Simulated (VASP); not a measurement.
Al2O3:

```
CELL_PARAMETERS angstrom
2.39880 1.38495 4.46271
-2.39880 1.38495 4.46271
0.00000 -2.76990 4.46271
ATOMIC_POSITIONS crystal
Al 0.69320 0.69320 0.69320
Al 0.30680 0.30680 0.30680
Al 0.50000 0.50000 0.50000
Al 0.00000 0.00000 0.00000
O 0.10797 0.39604 0.72036
O 0.27964 0.89203 0.60396
O 0.60396 0.27964 0.89203
O 0.39604 0.72036 0.10797
O 0.72036 0.10797 0.39604
O 0.89203 0.60396 0.27964
```

Measurements of this composition are mostly on another form, of space group No. 167.

Base run:

| Item | Value |
| --- | --- |
| Program | VASP 6.6.1 |
| Functional | revPBE |
| Potentials or basis | VASP PAW PBE potentials, release 64 (Al, O) |
| Cutoff | 520 eV |
| k mesh | 5 × 5 × 5 |
| Occupations | fermi-dirac, width 0.05 eV |
| Spin | no spin polarisation |

Its results: band gap on the k mesh 6.17 eV, indirect (least direct gap 6.18 eV).

Question: The run is repeated on the same cell with these changes: functional from revPBE to PW91. What comes out?

Answer: Band gap on the k mesh 6.11 eV, indirect (least direct gap 6.13 eV).

Wall-clock times with 10 atoms in the input: revPBE band structure, 3.8 min; PW91 band structure, 4.8 min. They ran on one MPI rank of Intel Xeon Platinum 8375C (Ice Lake). Launch command: `mpirun -np 1 vasp_std > vasp.out`. The times give a sense of scale, and aren't a controlled comparison. The hosts were shared, so the times are rough.
